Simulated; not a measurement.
Density of states of TiAu (Pm-3m, a = 3.218 Å, b = 3.218 Å, c = 3.218 Å, α = 90.00°, β = 90.00°, γ = 90.00°), in states per eV and primitive cell, averaged over bins of 0.4 eV. All numbers below come from DFT PBEsol, scalar-relativistic, plane waves, PAW.

Cutoff 420 eV; k points 14×14×14 on the computed 2-atom cell (Γ-centred); Gaussian smearing, width 0.10 eV; no spin polarisation.

The cell is relaxed at this level. The states (both spins) are summed by tetrahedra on a 21×21×21 mesh at the self-consistent density. Energies are bin centres; the table starts no lower than −8 eV and ends at 6 eV, or lower where the solved bands end.

It is a metal at this level.

```csv
E − E_F (eV),total,Ti 3d,Au 5d,Au 6s,Ti 4s
-7.85,0.21,0.00,0.01,0.09,0.09
-7.45,0.30,0.01,0.02,0.14,0.12
-7.05,0.46,0.02,0.08,0.21,0.14
-6.65,1.38,0.12,0.61,0.45,0.18
-6.25,2.98,0.30,2.12,0.34,0.19
-5.85,4.24,0.31,3.63,0.12,0.15
-5.45,4.78,0.37,4.18,0.10,0.07
-5.05,4.97,0.36,4.45,0.09,0.03
-4.65,4.45,0.26,3.95,0.15,0.05
-4.25,2.17,0.14,1.80,0.12,0.08
-3.85,1.12,0.11,0.75,0.11,0.11
-3.45,0.92,0.11,0.57,0.12,0.11
-3.05,0.64,0.13,0.25,0.15,0.09
-2.65,0.81,0.20,0.32,0.21,0.04
-2.25,0.59,0.18,0.20,0.14,0.04
-1.85,0.51,0.22,0.10,0.06,0.09
-1.45,0.96,0.52,0.12,0.05,0.15
-1.05,1.15,0.63,0.15,0.05,0.15
-0.65,1.74,1.12,0.18,0.04,0.15
-0.25,2.37,1.83,0.21,0.04,0.07
0.15,3.62,2.99,0.29,0.04,0.02
0.55,3.09,2.74,0.14,0.05,0.04
0.95,2.40,2.20,0.10,0.02,0.03
1.35,1.71,1.52,0.10,0.02,0.03
1.75,4.34,3.94,0.28,0.03,0.04
2.15,1.73,1.51,0.10,0.03,0.04
2.55,0.82,0.53,0.03,0.04,0.11
2.95,1.33,0.73,0.03,0.10,0.25
3.35,0.96,0.40,0.03,0.13,0.15
3.75,0.90,0.30,0.02,0.19,0.11
4.15,0.56,0.14,0.01,0.07,0.08
4.55,0.55,0.11,0.01,0.08,0.09
4.95,0.58,0.09,0.01,0.12,0.08
5.35,0.68,0.11,0.01,0.17,0.06
5.75,0.78,0.12,0.01,0.19,0.09
```

The columns after the total are the Löwdin projections on the occupied valence shells of the potentials. The rest of the total lies in shells that are empty in the free atom, which aren't projected, and between the atoms.

Spin-orbit coupling is left out, which matters for the bands of heavy elements. Spin polarisation was left out, and a magnetic state may lie lower.

Cost: 1 run of about 0.35 core-minutes, on Arm Neoverse V1 (shared hosts).